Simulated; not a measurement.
LaTe:

```
La Te
1.0
     0.00000    3.21800    3.21800
     3.21800    0.00000    3.21800
     3.21800    3.21800    0.00000
La Te
1 1
Direct
  0.00000 0.00000 0.00000
  0.50000 0.50000 0.50000
```

```yaml
Program: an electronic-structure code
Task: relaxation of cell and atoms
Functional: revPBE
Dispersion: D3(BJ)
Potentials_or_basis: all-electron LAPW, scalar-relativistic
Basis_error_allowed: 0.001 eV/atom
k_mesh: 7 × 7 × 7
Occupations: fermi-dirac, width 0.05 eV
Spin: no spin polarisation
```

At the start: volume 33.32 Å³/atom.

Where does the relaxation end?

Over 5 steps the energy falls by 4.9 meV/atom and the volume is 32.39 Å³/atom (-2.8 %); space group Fm-3m (No. 225, to 0.05 Å).

Step by step:
```csv
step,energy change (eV),largest force (eV/Å),volume (Å³)
1,0.0000,0.0000,66.65
2,-0.0044,0.0000,63.45
3,-0.0098,0.0000,64.85
4,-0.0098,0.0000,64.78
5,-0.0098,0.0000,64.78
```

Final structure:
```xyz
2
Lattice="0.0000 3.1877 3.1877 3.1877 0.0000 3.1877 3.1877 3.1877 0.0000" Properties=species:S:1:pos:R:3 pbc="T T T"
La    0.0000    0.0000    0.0000
Te    3.1877    3.1877    3.1877
```

Cost: a run of the revPBE+D3(BJ) cell relaxation behind this (2 atoms in its input) took 12 s of wall time on 2 threads of Arm Neoverse V2, with a peak memory of 0.3 GiB. The host was shared with other jobs. The program was a development build.
